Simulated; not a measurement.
## MgO: Sn on a Mg site

Theory: DFT PBE, scalar-relativistic, plane waves, PAW. Settings: 420 eV cutoff, 2×2×2 k-mesh, shifted by half a step, Gaussian smearing of 0.01 eV, collinear spin in charge +1 alone.

Host crystal, relaxed:

```yaml
crystal:
  lattice:
    - [0.00000, 2.12679, 2.12679]
    - [2.12679, 0.00000, 2.12679]
    - [2.12679, 2.12679, 0.00000]
  atoms:
    - { symbol: Mg, position: [0.00000, 0.00000, 0.00000] }
    - { symbol: O, position: [0.50000, 0.50000, 0.50000] }
```

Supercell of 32 atoms, rows in host cell vectors: 1 -3 1; 1 1 1; -3 1 1. Atoms relax at the host's cell, keeping the symmetry that the supercell leaves at the site. The cell is small, so energies carry finite-size errors of tenths of an eV. The host's Kohn–Sham gap is 4.46 eV. Atoms are taken from and returned to the elements' standard states. Charged cells are corrected for image charges with the computed static dielectric tensor (mean 11.2) and aligned with the host's potential at far atoms (alignment terms reach 1.06 eV; the program doubts the alignment in some charges, where it is up to 1.06 eV). No band-filling term is added, and the Fermi level counts from the host's valence band top.

Defect: Sn on a Mg site at (0.000, 0.000, 0.000) of the host cell.

Problem. What is the formation energy of the neutral defect?

Solution. 6.44 eV.

Problem. Does the neutral defect carry a moment, and how do its surroundings relax?

Solution. The neutral run had no spin polarisation, so a moment wasn't tested. The nearest neighbours before are 6 O at 2.13 Å; after relaxation the atoms near the site are 6 O at 2.29 Å; the largest move is 0.17 Å.

Problem. Charges +2, +1, 0 were computed. Which is stable where in the gap?

Solution. Among the charges computed the stable one is +2 at the valence band top, changing to 0 at 3.11 eV. Levels between neighbouring charges: (+2/+1) 3.23 eV, (+1/0) 2.99 eV.

Time and hardware: 7 of the runs behind this (inputs of 2 to 32 atoms) needed 2.4 to 39 s of wall time each (median 17 s), on 1 to 4 threads of Arm Neoverse V1 (where recorded). Among them: PBE single point, 2.4 s on 4 threads; PBE relaxation (3 runs), 17 to 34 s each on 4 threads. Each time covers all that its run computed. Some machines were shared, so the times are rough. The program was a development build.
